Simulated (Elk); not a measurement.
Runs of Elk 11.2.3 (patched build) on BaF2 (Frankdicksonite). The structure is cubic, space group Fm-3m (No. 225). The conventional cell has a = 6.200 Å, b = 6.200 Å, c = 6.200 Å, α = 90.00°, β = 90.00°, γ = 90.00°. Around Ba (site symmetry m-3m) lie 8 F at 2.68 Å. F (site symmetry -43m) is surrounded by 4 Ba at 2.68 Å. 

```tsv
task	level	potentials or basis	spin	band path	tasks	muffin-tin radii	gmaxvr	lmaxapw	rgkmax	gap on the mesh (eV)
band structure	PBE	APW+lo	off	G-X-W-K-G-L-U-W-L-K	[0, 21, 33, 43, 53]	Ba 2.8, F 2.0 bohr	14	9	8	6.83
band structure	LDA	APW+lo	SOC, no magnetisation	G-X-W-K-G-L-U-W-L-K	[0, 21, 33, 43, 53]	Ba 2.8, F 2.0 bohr	14	9	8	6.42
band structure	PBE	APW+lo	SOC, no magnetisation	G-X-W-K-G-L-U-W-L-K	[0, 21, 33, 43, 53]	Ba 2.8, F 2.0 bohr	14	9	8	6.81
band structure	LDA	APW+lo	off	G-X-W-K-G-L-U-W-L-K	[0, 21, 33, 43, 53]	Ba 2.8, F 2.0 bohr	14	9	8	(a)
```

Alike in all rows: cell as given; k mesh 8 × 8 × 8; smearing fermi-dirac 0.05 eV.

Task: Fill in the values left out.

Result: (a) 6.44.

Caveats: spin-orbit coupling is left out, which moves the levels of the heavy elements (some runs); spin-orbit coupling enters by a second variation, which tends to give splittings of heavy p shells too low and no reliable volumes (some runs).

A k mesh can miss the band edges, and rows without SOC leave out spin-orbit coupling on Ba.

Wall time of the runs with 3 atoms in the input: LDA band structure, 13 s; PBE band structure, 21 s; LDA band structure with spin-orbit coupling, 2 min; PBE band structure with spin-orbit coupling, 5 min. They ran on 4 threads of Intel Xeon 6975P-C (Granite Rapids) or Intel Xeon Platinum 8488C (Sapphire Rapids). The times give a sense of scale, and aren't a controlled comparison. The hosts were shared with other jobs.
